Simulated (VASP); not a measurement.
# AlAs: 2 changes to a working input (levels at Γ with a hybrid functional)

AlAs, F-43m (no. 216), 2 atoms in the cell. B3PW91 (libxc); PAW potentials As, Al (PBE set).

This input works:

INCAR.step1:
```
SYSTEM = AlAs
PREC     = Accurate       ! precision mode
ENCUT    = 450            ! plane-wave cutoff, eV
EDIFF    = 1E-5           ! SCF threshold, eV
ISMEAR   = 0              ! smearing method
SIGMA    = 0.02           ! smearing width, eV
LREAL    = .FALSE.        ! projectors in reciprocal space
LASPH    = .TRUE.         ! aspherical terms in the spheres
GGA_COMPAT= .FALSE.      
ALGO     = Normal         ! electronic algorithm
NELM     = 150            ! most SCF steps
ISIF     = 2              ! what is computed and relaxed
LWAVE    = .TRUE.         ! write WAVECAR
LCHARG   = .FALSE.        ! write CHGCAR
GGA      = PE             ! functional
NBANDS   = 11             ! bands
KPAR     = 4             
```

INCAR.step2, as INCAR.step1 but for:
```
- EDIFF = 1E-5
- LWAVE = .TRUE.
- GGA = PE
+ EDIFF = 1E-6
+ LWAVE = .FALSE.
+ ISTART = 1
+ GGA = LIBXC
+ LIBXC1 = HYB_GGA_XC_B3PW91
+ LHFCALC = .TRUE.
+ AEXX = 0.2
+ PRECFOCK = Fast
+ HFRCUT = 0
+ LMAXFOCK = 4
```

KPOINTS:
```
Automatic mesh
0
Gamma
  4 4 4
  0 0 0
```

POSCAR:
```
AlAs
1.0
    0.0000000000      2.8304000000      2.8304000000
    2.8304000000      0.0000000000      2.8304000000
    2.8304000000      2.8304000000      0.0000000000
As Al
1 1
Direct
    0.7500000000      0.7500000000      0.7500000000
    0.0000000000      0.0000000000      0.0000000000
```

Commands (each step's output is kept before the next begins):
```
cat potpaw_PBE.64/As/POTCAR potpaw_PBE.64/Al/POTCAR > POTCAR
cp INCAR.step1 INCAR
mpirun -np 4 vasp_std > vasp.out
cp INCAR.step2 INCAR
mpirun -np 4 vasp_std > vasp.out
```

Change A:

```
(step 2)
+ NKRED = 5
```

Change B:

k mesh: 4 × 4 × 4 becomes 1 × 1 × 1.

How does each of the changed runs end?

## Answer

- A: VASP stops with «internal error in FOCK_FCC: number of k-points incorrect 0 64 5 5 5». Downsampling factor that doesn't divide the mesh.
- B: The run ends normally, but its results are wrong: pressure 28.62 in place of 1.38 GPa; direct gap at Γ 4.307 in place of 3.362 eV; width of the valence levels at Γ 12.123 in place of 12.867 eV. One k point for a small cell.

NKRED thins the mesh of the exact exchange, so it has to divide the number of k points along each axis.
A small cell has a large Brillouin zone, which one k point can't stand for.

The working inputs serve as the yardstick here. Their own meshes and cutoffs needn't be converged.
